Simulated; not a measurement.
A 2-atom cell of CsCl (Fm-3m) from a materials database, relaxed with r2SCAN, was run in a plane-wave code under altered settings. All numbers are computed, without spin polarisation but where a row says otherwise.

```xyz
2
Lattice="0.0000 3.5021 3.5021 3.5021 0.0000 3.5021 3.5021 3.5021 0.0000" Properties=species:S:1:pos:R:3 pbc="T T T"
Cs    0.0000    0.0000    0.0000
Cl    3.5021    3.5021    3.5021
```

The base run's other keys:
```yaml
kpoints:
  mp_grid: { grid: [4, 4, 4] }
hamiltonian:
  xc: hse06
scf:
  occupations: { method: fixed }
  n_extra_bands: 4
```

It takes 10 iterations with 1687 plane waves at 420 eV and 8 k points, and leaves a mean stress of +0.21 GPa. The gap over this mesh is 6.170 eV. It ran on 4 threads of Intel(R) Xeon(R) Platinum 8488C (Sapphire Rapids) (shared host).

Outcomes, with energy and stress as changes against the base:
```tsv
setting	outcome	ΔF (meV/atom)	Δ mean stress (GPa)	gap on the mesh (eV)	iterations	wall time
PBE hybrid, exx coeff 0.75, unscreened	converged	–	-0.5	10.999	15	9.8 s
PBE hybrid, exx coeff 0.1, omega 0.2078 1/Å	converged	–	+0.1	5.419	9	8.3 s
basis.ecutwfc: 350	converged, warned	+0.6	0.0	6.171	11	7.4 s
```
A dash marks a value that wasn't obtained or can't be compared. Stress is positive in compression. The base took 9.1 s.

- PBE hybrid, exx coeff 0.75, unscreened. That is 75 % exact exchange, at all ranges, against HSE06's 25 % screened at 0.208 1/Å. The mean stress moves by -0.5 GPa and the gap on the mesh by +4.828 eV (to 10.999). Totals of different functionals aren't comparable.
- PBE hybrid, exx coeff 0.1, omega 0.2078 1/Å. That is 10 % exact exchange, screened with ω = 0.2078 1/Å, against HSE06's 25 % screened at 0.208 1/Å. The mean stress moves by +0.1 GPa and the gap on the mesh by -0.752 eV (to 5.419). Totals of different functionals aren't comparable.
- basis.ecutwfc: 350. 1243 plane waves in place of 1687. Energy, stress and gap stay within 1 meV an atom, 0.1 GPa and 0.005 eV of the base. Even this lower cutoff holds these numbers. Warned: cutoff below recommended.

Within 1 meV an atom, 0.1 GPa and 0.005 eV of the base stay: basis.ecutwfc: 350.

Spin-orbit coupling is left out.

The stress of a hybrid is loosely converged in these runs.

The meshes of the hybrids are coarse, so their gaps aren't converged to the digits shown.
